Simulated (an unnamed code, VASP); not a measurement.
# GaAs: VASP beside the unnamed code

INCAR

```
SYSTEM = GaAs
  ALGO = Normal
  EDIFF = 1E-6
  EDIFFG = -0.01
  ENCUT = 600
  GGA = PE
  IBRION = 2
  ISIF = 3
  ISMEAR = -1
  LASPH = .TRUE.
  LCHARG = .FALSE.
  LREAL = .FALSE.
  LWAVE = .FALSE.
  NELM = 80
  NSW = 40
  PREC = Accurate
  SIGMA = 0.05
```

KPOINTS

```
k-points
0
G
  8 8 4
  0 0 0
```

File POSCAR:

```
GaAs
1.0
    3.9935904432      0.0000000000      0.0000000000
   -1.9967952216      3.4585507761      0.0000000000
    0.0000000000      0.0000000000      6.5861091900
As Ga
2 2
Direct
    0.6666666667      0.3333333333      0.8740159000
    0.3333333333      0.6666666667      0.3740159000
    0.6666666667      0.3333333333      0.4999841000
    0.3333333333      0.6666666667      0.9999841000
```

The input input.yaml:

```yaml
crystal:
  lattice:
    - [3.9935904432, 0.0, 0.0]
    - [-1.9967952216, 3.4585507761, 0.0]
    - [0.0, 0.0, 6.58610919]
  atoms:
    - { symbol: As, position: [0.6666666667, 0.3333333333, 0.8740159] }
    - { symbol: As, position: [0.3333333333, 0.6666666667, 0.3740159] }
    - { symbol: Ga, position: [0.6666666667, 0.3333333333, 0.4999841] }
    - { symbol: Ga, position: [0.3333333333, 0.6666666667, 0.9999841] }
hamiltonian:
  xc: pbe
  pseudopotentials: { kind: paw }
kpoints:
  mp_grid: { grid: [8, 8, 4] }
scf:
  occupations: { method: fermi_dirac, width: 0.05 }
output:
  forces: true
  stress: true
  write_density: true
  write_potential: true
  elf: true
  volumetric_format: npy
relax:
  f_tol: 0.01
  max_steps: 40
  cell: { stress_tol: 0.05 }
```

Measurements of this composition are mostly on another form, of space group No. 216.

Alike in both runs: task relaxation of cell and atoms; functional PBE; k mesh 8 × 8 × 4; occupations fermi-dirac, width 0.05 eV; no spin polarisation.

|  | VASP | unnamed code |
| --- | --- | --- |
| version | VASP 6.6.1 | unnamed code |
| potentials or method | VASP PAW PBE potentials, release 64 (As, Ga_d) | unnamed-code PAW |
| plane-wave cutoff (eV) | 600 | 420 |
| valence electrons in the cell | 36 | 56 |

|  | VASP | unnamed code | unnamed code less VASP |
| --- | --- | --- | --- |
| gap on the k mesh at the Fermi level, each at its own relaxed structure (eV) | 0.16 | 0.18 | +0.017 |
| relaxed volume (Å³/atom) | 23.74 | 23.69 | -0.058 |
| relaxed cell length with the largest relative difference (Å) | 6.679 | 6.672 | -0.0071 |
| energy change over the relaxation (meV/atom) | -9 | -8 | +1.0 |

The two sets of potentials don't hold the same shells in valence.

Caveats: the plane-wave basis is chosen anew once the cell has moved, so the energies of steps on either side of that aren't comparable (unnamed code). PBE gaps usually lie below the measured ones, often by a third to a half.

Cost of the runs:

- unnamed code: 35 s of wall time on 2 threads of an Intel Xeon at 2.5 GHz (Skylake/Cascade Lake), started by `dft run input.yaml --threads 2 --pin off --max-ram 5632MiB --backend cpu --events-out ev --progress --plain --runs-dir out`.

Each time is that of a single run on a shared host, so it is rough. The unnamed code's time covers its whole relaxation, of 4 steps. The unnamed code was a development build.
